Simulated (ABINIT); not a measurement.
CaCl2:

```xyz
6
Lattice="6.4052 0.0000 0.0000 0.0000 6.4052 0.0000 0.0000 0.0000 4.1843" Properties=species:S:1:pos:R:3 pbc="T T T"
Ca    0.0000    0.0000    0.0000
Ca    3.2026    3.2026    2.0922
Cl    1.2605    5.1447    2.0922
Cl    1.9421    1.9421    0.0000
Cl    5.1447    1.2605    2.0922
Cl    4.4631    4.4631    0.0000
```

The cell comes from a database or a generator and needn't be the stable form of this composition.

| Item | Value |
| --- | --- |
| Program | ABINIT 10.8.3 (patched build) |
| Task | single point |
| Functional | PBE |
| Potentials or basis | JTH PAW PBE v2.0 |
| Cutoff | 680 eV |
| k mesh | 4 × 4 × 7 |
| Occupations | fermi-dirac, width 0.05 eV |
| Spin | no spin polarisation |

On this cell: pressure 0.6 GPa; largest force 0.005 eV/Å; band gap on the k mesh 5.34 eV, direct.

The same run follows on a disturbed copy (atoms moved at random, drawn with an rms of 0.05 Å):

```
Ca Cl
1.0
     6.40524    0.00000    0.00000
     0.00000    6.40524    0.00000
     0.00000    0.00000    4.18433
Ca Cl
2 4
Direct
  0.00572 0.00793 0.00553
  0.50213 0.50134 0.49156
  0.19380 0.80494 0.49306
  0.31053 0.29752 0.00057
  0.80359 0.19870 0.49867
  0.69658 0.69176 0.99226
```

What does the disturbed cell give?

The energy moves by +2.9 meV/atom; pressure 0.7 GPa; largest force 0.314 eV/Å; band gap on the k mesh 5.36 eV, direct.

Forces on the atoms (eV/Å):
```
Ca  -0.198 -0.182 -0.162
Ca  -0.048  0.032  0.089
Cl   0.061 -0.070  0.096
Cl   0.036  0.081 -0.077
Cl   0.043 -0.032  0.054
Cl   0.106  0.171  0.001
```

Stress tensor (GPa, compression positive):
```
0.71 0.05 0.13
0.05 0.67 0.01
0.13 0.01 0.68
```

Caveats: an odd mesh through Γ misses points on the zone boundary, where band edges often lie.

Cost: of two timed runs behind this (PBE single point; inputs of 6 atoms), the shorter needed 5.3 min of wall time and the longer 11 min, on one thread of Intel Xeon Platinum 8175M (Skylake/Cascade Lake) or Intel Xeon Platinum 8375C (Ice Lake). Launch command: `abinit run.abi > log 2>&1`. The hosts were shared, so the times are rough.
